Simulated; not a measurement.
Notes on PIr2

```
CELL_PARAMETERS angstrom
0.00000 2.80753 2.80753
2.80753 0.00000 2.80753
2.80753 2.80753 0.00000
ATOMIC_POSITIONS crystal
Ir 0.25000 0.25000 0.25000
Ir 0.75000 0.75000 0.75000
P 0.00000 0.00000 0.00000
```

Single point with PBE, no spin polarisation. Cutoff 420 eV, PAW datasets, 10×10×10 Γ-centred k mesh, fermi-dirac filling (width 0.1089 eV).

Forces: The forces vanish by the symmetry of the sites.
Formation energy: -0.40 eV an atom against the elements' usual phases (free molecules for gases, crystals otherwise, with no correction for O₂ or N₂), so it is bound against them; other compounds may still compete. Relaxing would lower it.
Electronic structure: It is a metal, with about 1 states/eV a cell as the mean within 0.25 eV of the Fermi level, mostly Ir d (73 %).
Charges: Bader charges in e: P +0.27, Ir -0.14. In the mean P gives up most and Ir takes most.
Stress: The pressure is -4.0 GPa (compression positive), so with the atoms held at these fractions the cell would first shrink.

Origin: a database entry at a rescaled volume.

Timing: the run behind this (3 atoms in its input) took 26 s of wall time on one thread (processor not recorded). The program was a development build.
